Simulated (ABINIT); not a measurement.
BW:

```xyz
4
Lattice="1.5809 -4.2411 0.0000 1.5809 4.2411 0.0000 0.0000 0.0000 3.0951" Properties=species:S:1:pos:R:3 pbc="T T T"
W     1.5809    3.0145    0.7738
W     1.5809   -3.0145    2.3213
B     1.5809    0.5176    0.7738
B     1.5809   -0.5176    2.3213
```

The cell comes from a database or a generator and needn't be the stable form of this composition.

```yaml
Program: ABINIT 10.8.3 (patched build)
Task: relaxation of cell and atoms
Functional: LDA
Potentials_or_basis: PseudoDojo NC SR LDA v0.4.1 standard
Cutoff: 1034 eV
k_mesh: 7 × 7 × 7
Occupations: fermi-dirac, width 0.05 eV
Spin: no spin polarisation
```

At the start: pressure -10.4 GPa; volume 10.38 Å³/atom.

Where does the relaxation end?

Over 12 steps the energy falls by 10.5 meV/atom and the volume is 10.07 Å³/atom (-2.9 %); space group Cmcm (No. 63, to 0.05 Å).

Step by step:
| step | energy change (eV) | largest force (eV/Å) | pressure (GPa) | volume (Å³) |
| --- | --- | --- | --- | --- |
| 1 | 0.0000 | 0.0997 | -10.41 | 41.50 |
| 2 | -0.0407 | 0.1608 | 0.91 | 40.20 |
| 3 | -0.0414 | 0.0999 | 0.02 | 40.29 |
| 4 | -0.0417 | 0.0301 | -0.19 | 40.31 |
| 5 | -0.0418 | 0.0223 | -0.07 | 40.29 |
| 6 | -0.0418 | 0.0178 | 0.01 | 40.28 |
| 7 | -0.0418 | 0.0087 | 0.06 | 40.28 |
| 8 | -0.0418 | 0.0046 | 0.04 | 40.28 |
| 9 | -0.0418 | 0.0015 | 0.01 | 40.28 |
| 10 | -0.0418 | 0.0004 | 0.00 | 40.28 |
| 11 | -0.0418 | 0.0000 | 0.00 | 40.28 |
| 12 | -0.0418 | 0.0001 | 0.00 | 40.28 |

Final structure:
```xyz
4
Lattice="1.5678 -4.2018 0.0000 1.5678 4.2018 0.0000 0.0000 0.0000 3.0576" Properties=species:S:1:pos:R:3 pbc="T T T"
W     1.5678    2.9809    0.7644
W     1.5678   -2.9809    2.2932
B     1.5678    0.5098    0.7644
B     1.5678   -0.5098    2.2932
```

Time and hardware: the LDA cell relaxation behind this (4 atoms in its input) needed 6.3 min (wall time) on 4 MPI ranks of AMD EPYC 9R45 (Zen 5). Launch command: `mpirun --bind-to none -np 4 abinit run.abi > log 2>&1`. The host was shared, so the time is rough.
